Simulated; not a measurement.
A run of the program:

File input.yaml:

```yaml
crystal:
  lattice:
    - [2.9194, 0.0, 0.0]
    - [-1.4597, 2.5282745638, 0.0]
    - [0.0, 0.0, 4.713]
  atoms:
    - { symbol: Ti, position: [0.3333333333, 0.6666666667, 0.72126] }
    - { symbol: Ti, position: [0.6666666667, 0.3333333333, 0.27874] }
    - { symbol: O, position: [0.0, 0.0, 0.0] }
kpoints:
  mp_grid: { grid: [10, 10, 6] }
scf:
  occupations: { method: fermi_dirac, width: 0.05 }
hamiltonian:
  xc: pbe
  pseudopotentials: { kind: all_electron, lapw: { basis_error: 0.001 } }
output:
  forces: true
  stress: true
  eigenvalues: true
  populations: true
```

Potentials or basis: all-electron LAPW, scalar-relativistic.

The run is started by

```sh
$ dft run input.yaml --threads 2 --pin off --max-ram 6144MiB --backend cpu --events-out ev --progress --plain --runs-dir out
```

Hardware: 2 threads of Arm Neoverse V2, with other jobs on the host.

**Question.** How long does it take, and how much memory?

**Answer.** Run time: 15 s on 2 threads of Arm Neoverse V2, with other jobs on the host, peak memory 0.45 GiB. Counts: scf iterations 11, plane waves 537, k points 72, bands 27.
